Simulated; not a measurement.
## Two runs on TiPt

The cell is COD entry 1523470, as deposited and not checked against the literature; nothing was relaxed.

First run: DFT, r2SCAN, all-electron LAPW, scalar-relativistic.

Command: `dft run input.yaml --threads 1 --pin off --max-ram 2048MiB --backend cpu --events-out ev --progress --plain --runs-dir out` The run took 37 s on 1 thread of Arm Neoverse V1, with other jobs on the host, peak memory 0.5 GiB.

```yaml
crystal:
  lattice:
    - [3.192, 0.0, 0.0]
    - [0.0, 3.192, 0.0]
    - [0.0, 0.0, 3.192]
  atoms:
    - { symbol: Ti, position: [0.5, 0.5, 0.5] }
    - { symbol: Pt, position: [0.0, 0.0, 0.0] }
kpoints:
  mp_grid: { grid: [10, 10, 10] }
  band_path:
    path:
      - [0.0, 0.0, 0.0]
      - [0.0, 0.5, 0.0]
      - [0.5, 0.5, 0.0]
      - [0.0, 0.0, 0.0]
      - [0.5, 0.5, 0.5]
      - [0.0, 0.5, 0.0]
      - [0.5, 0.5, 0.5]
      - [0.5, 0.5, 0.0]
    npoints: 5
scf:
  occupations: { method: fermi_dirac, width: 0.05 }
hamiltonian:
  xc: r2scan
  pseudopotentials: { kind: all_electron, lapw: { basis_error: 0.0005 } }
output:
  forces: true
  stress: true
  eigenvalues: true
```

Result: converged; pressure -5.30 GPa; no gap on the k mesh; 11 SCF iterations.

No spin–orbit coupling, which matters for the heavy atoms here.

The input is then changed:

```diff
@@ -22,6 +22,7 @@
 scf:
   occupations: { method: fermi_dirac, width: 0.05 }
+  convergence: { dr2_threshold: 1.0e-08 }
 hamiltonian:
-  xc: r2scan
+  xc: revpbe
   pseudopotentials: { kind: all_electron, lapw: { basis_error: 0.0005 } }
 output:
```

(1) What does the second run give?

Results:

(1) It converged; pressure 0.69 GPa; no gap on the k mesh; 11 SCF iterations.
